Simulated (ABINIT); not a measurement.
Runs of ABINIT 10.8.3 (patched build) on BaF2. Symmetry: P6_3/mmc, No. 194, hexagonal system. Conventional cell: a = 4.455 Å, b = 4.455 Å, c = 6.217 Å, α = 90.00°, β = 90.00°, γ = 120.00°. Ba (site symmetry -6m2) is surrounded by 3 F at 2.57 Å. F (site symmetry -6m2) has 3 Ba at 2.57 Å as nearest neighbours. Around F (site symmetry -3m) lie 6 Ba at 3.01 Å and 8 F at 3.01 to 3.11 Å. The cell comes from a database or a generator and needn't be the stable form of this composition.

```tsv
task	level	potentials or basis	cell	k mesh	cutoff (eV)	fine-grid cutoff	cell freedom (optcell)	cutoff smearing ecutsm (Ha)	optimiser (ionmov)	force stop (Ha/bohr)	gap on the mesh (eV)	pressure (GPa)
band structure	LDA	JTH PAW LDA v2.0	as given	7 × 7 × 5	626	1224.51 eV	-	-	-	-	5.63	-6.9
relaxation of cell and atoms	PBEsol	PseudoDojo NC SR PBEsol v0.4.1 standard	relaxed	4 × 4 × 3	1143	-	2	0.5	2	0.0002	6.22	0.0
single point	PBEsol	PseudoDojo NC SR PBEsol v0.4.1 standard	atoms moved at random, drawn with an rms of 0.05 Å	7 × 7 × 5	1143	-	-	-	-	-	5.77	-4.0
band structure	PBEsol	PseudoDojo NC SR PBEsol v0.4.1 standard	as given	7 × 7 × 5	1143	-	-	-	-	-	5.77	(a)
```

Alike in all rows: no spin polarisation; smearing fermi-dirac 0.05 eV.

Task: Estimate the missing entries.

Result: (a) -4.1.

Caveats: spin-orbit coupling is left out, which moves the levels of the heavy elements; this set's barium file shifts pressures by 1 GPa against other sets (some runs); this release of the barium file is off (some runs); an odd mesh through Γ misses points on the zone boundary, where band edges often lie (some runs); this set's barium file shifts pressures by 1.5 GPa and gaps by 0.1 eV against other sets (some runs).

A k mesh can miss the band edges, and the runs leave out spin-orbit coupling on Ba.

Wall times with 6 atoms in the input: LDA band structure, 99 s; PBEsol band structure, 4.8 min; PBEsol cell relaxation, 6.5 min; PBEsol single point, 13 min. They ran on 4 MPI ranks of Intel Xeon Platinum 8259CL (Skylake/Cascade Lake). Launch command: `mpirun --bind-to none -np 4 abinit run.abi > log 2>&1`. The times give a sense of scale, and aren't a controlled comparison. The hosts were shared with other jobs, which can slow a run.
